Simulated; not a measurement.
Input for the program (plane-wave DFT), YBRh3:

```yaml
crystal:
  lattice:
    - [4.1641, 0.0, 0.0]
    - [0.0, 4.1641, 0.0]
    - [0.0, 0.0, 4.1641]
  atoms:
    - { symbol: "Y", position: [0.0, 0.0, 0.0] }
    - { symbol: B, position: [0.5, 0.5, 0.5] }
    - { symbol: Rh, position: [0.0, 0.5, 0.5] }
    - { symbol: Rh, position: [0.5, 0.0, 0.5] }
    - { symbol: Rh, position: [0.5, 0.5, 0.0] }
basis:
  ecutwfc: 420
kpoints:
  mp_grid: { grid: [4, 4, 4] }
hamiltonian:
  xc: pbe
scf:
  occupations: { method: tetrahedron }
output:
  forces: true
  stress: true
  eigenvalues: true
```

Command:

```bash
dft run input.yaml --threads 1 --pin off --max-ram 1331MiB --backend cpu --events-out ev --progress --plain --runs-dir out
```

Output, shortened (HF is the Harris–Foulkes energy, dr2 the density residual in eV):

```text
Warning: output.forces, output.stress, relax.cell or npt_langevin: where a Kohn–Sham band that disperses or a degenerate level is filled in part under the method tetrahedron, the forces or the stress that this run publishes need not agree with its energy (scf.occupations.method in the input reference, under Limitations); prefer a smearing scheme for the forces or the stress
band count auto-derived: 40 (N_el = 65.0; filled up to band 33; 39 by the electrons, moments and atoms)
Pseudopotential: Y, paw, valence charge 11, recommended cutoff 420 eV (normal)
Pseudopotential: B, paw, valence charge 3, recommended cutoff 420 eV (normal)
Pseudopotential: Rh, paw, valence charge 17, recommended cutoff 420 eV (normal)
Crystal: 5 atoms, lattice volume = 72.204 Å³
Basis set: ecut = 420 eV, 1365 PW (Γ), exchange–correlation on 60×60×60 points (8 copies of the dense FFT grid, shifted against one another)
Bands: 40, of which v1, the nominal top of the filled ones, is band 33 counted from 1 (32 counted from 0)
Symmetry: 48 space group operations
Space group: Pm-3m (ITA 221), of the structure as read, at distance tolerance 4.2e-5 Å
k-points: 10 of 64
Initial density: superposition of atomic densities, corrected by the library's trained network
SCF iter   1: HF=-23217.159002 eV  Δρ=6.34e-3  dr2=3.17e-2
SCF iter   2: HF=-23217.155877 eV  Δρ=1.97e-3  dr2=1.07e-3
SCF iter   3: HF=-23217.156217 eV  Δρ=1.12e-3  dr2=4.39e-4
SCF iter   4: HF=-23217.156272 eV  Δρ=4.22e-4  dr2=7.25e-5
SCF iter   5: HF=-23217.156302 eV  Δρ=8.09e-5  dr2=4.60e-6
SCF iter   6: F=-23217.156293 eV  HF=-23217.156293 eV  Δρ=1.04e-5  dr2=6.45e-8
SCF 1 converged in 6 iterations: F = -23217.156293 eV  dr2 = 6.45e-8
SCF converged after 6 iterations
Stability not checked: this state was not tested for a lower state beside it, because cold or Methfessel-Paxton smearing, or corrected tetrahedra, fill the levels in a way that the test cannot read (fill_not_monotonic; see scf.lower_state_search)
Free energy (F): -23217.156293 eV
E sigma→0 (E₀):  -23217.156293 eV
Entropy (-TS):   -0.004769 eV (-0.954 meV/atom)
Fermi energy:    17.672322 eV
--- Forces (eV/Å), atoms counted from 1 ---
  atom   1  Y     -0.00000000    -0.00000000    -0.00000000
  atom   2  B      0.00000000    -0.00000000    -0.00000000
  atom   3  Rh     0.00000000    -0.00000000    -0.00000000
  atom   4  Rh     0.00000000    -0.00000000    -0.00000000
  atom   5  Rh     0.00000000     0.00000000     0.00000000
--- Stress (GPa, compression-positive) ---
        4.886598      -0.000000       0.000000
        0.000000       4.886598       0.000000
        0.000000       0.000000       4.886598
  P = ⅓ Tr σ = 4.8866 GPa (48.866 kbar)
```

Settings here are deliberately varied, not converged.

Time and hardware: of two timed runs behind this (PBE single point; inputs of 5 atoms), the shorter needed 1.7 s of wall time and the longer 2 s, on one thread (processor not recorded). The program was a development build.
